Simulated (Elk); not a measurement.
**Core levels of CoSi**

```
Co Si
1.0
     2.78133    0.00000    0.00000
     0.00000    2.78133    0.00000
     0.00000    0.00000    2.78133
Co Si
1 1
Cartesian
  0.0000 0.0000 0.0000
  1.3907 1.3907 1.3907
```

Atom numbers follow the list: Co1, Si2.

The conventional cell has a = 2.781 Å, b = 2.781 Å, c = 2.781 Å, α = 90.00°, β = 90.00°, γ = 90.00°. Co (atom 1) has 8 Si at 2.41 Å as nearest neighbours. Around Si (atom 2) lie 8 Co at 2.41 Å.

Structure from Materials Project entry mp-22746 (possibly hypothetical), not relaxed further.

Runs of this kind can end on a higher state of the open shell or of the magnetic order, so this needn't be the ground state of the method.

These are results of Elk 11.2.3 with local patches, DFT, PBE, all-electron APW+lo, Dirac cores, scalar-relativistic bands, not measurements.

Numerical set-up: a Γ-centred 12×12×12 k mesh, Fermi–Dirac smearing of 0.0544 eV, R·Kmax = 8 on the mean sphere radius, lmax = 10, spin-polarised from start moments Co1 up, ending with a cell moment of 0.60 μB; Elk's stock basis has no local orbital for empty d or f shells, so empty levels can lie too high; no run of a second program bears this one out, and levels, gaps and moments can depend on Elk's basis and start.

Levels are Kohn–Sham eigenvalues in eV below the Fermi level. Cores are solved by the Dirac equation on point nuclei, without Breit or QED terms; the bands are scalar-relativistic. These are initial-state values: measured binding energies are usually larger (except deep s levels of the heaviest atoms), while splittings and shifts carry over better.

Si2 (sphere radius 2.00 bohr, 11.77 e inside): 1s 1781.52, 2s 135.24, 2p1/2 91.72, 2p3/2 91.07

Q: List the core levels of Co1.

A: 1s 7584.4, 2s 891.63, 2p1/2 772.53, 2p3/2 757.71, 3s 95.27.

Q: What are the spin–orbit splittings of the core shells of Co1?

A: 2p 14.8 eV.

Time and hardware: the Elk run behind this (2 atoms in its input) took 7.3 min of wall time on one thread (processor not recorded). The command was `OMP_NUM_THREADS=1 elk`.
